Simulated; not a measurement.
Bi₂Pd: computed properties

Method: DFT PBEsol, scalar-relativistic, plane waves, PAW.

Plane waves to 420 eV, a k mesh through Γ of 10×10×6 on the computed 6-atom cell and Gaussian smearing (0.10 eV); no spin polarisation.

The structure is relaxed at this level of theory with its symmetry kept. Whether it is the stable form of this composition wasn't checked.

Symmetry: C2/m, No. 12, monoclinic system. The conventional cell has a = 12.678 Å, b = 4.252 Å, c = 5.672 Å, α = 90.00°, β = 103.05°, γ = 90.00°. Around Bi (site symmetry m) lie 4 Pd at 2.84 to 3.05 Å. Bi (site symmetry m) is surrounded by 3 Pd at 2.84 to 2.95 Å. Pd (site symmetry m) is surrounded by 2 Pd at 2.83 Å and 7 Bi at 2.84 to 3.05 Å.

```
Volume per atom                                                   : 167.5 bohr³
Formation energy from the elements' standard states (uncorrected) : -0.268 eV/atom
Kohn–Sham band gap                                                : none (metal)
Density of states at the Fermi level                              : 2.06 states/eV per cell
Löwdin character within 0.5 eV of the Fermi level                 : Bi 6p 73 %, Pd 4d 17 %, unprojected 5 %
Bulk modulus                                                      : 64 GPa
Its pressure derivative                                           : 7.2
Bader charges (e)                                                 : Bi (2 in the cell) 0.36, Bi (2 in the cell) 0.19, Pd (2 in the cell) -0.55
```

Spin-orbit coupling is left out, which matters for the bands of heavy elements.

Timing: 11 of the runs behind this needed 1.6 s to 5.4 min of wall time each (median 1.8 min), on 2 to 4 threads of Arm Neoverse V1 or Intel Xeon 6975P-C (Granite Rapids), where recorded. Among them: PBEsol single point, 1.8 min on 2 threads; PBEsol fixed-volume relaxation (7 runs), 79 s to 2.2 min each on 2 threads; PBEsol cell relaxation, 5.4 min on 2 threads. This isn't a like-for-like benchmark. Some hosts were shared, and the program was a development build.
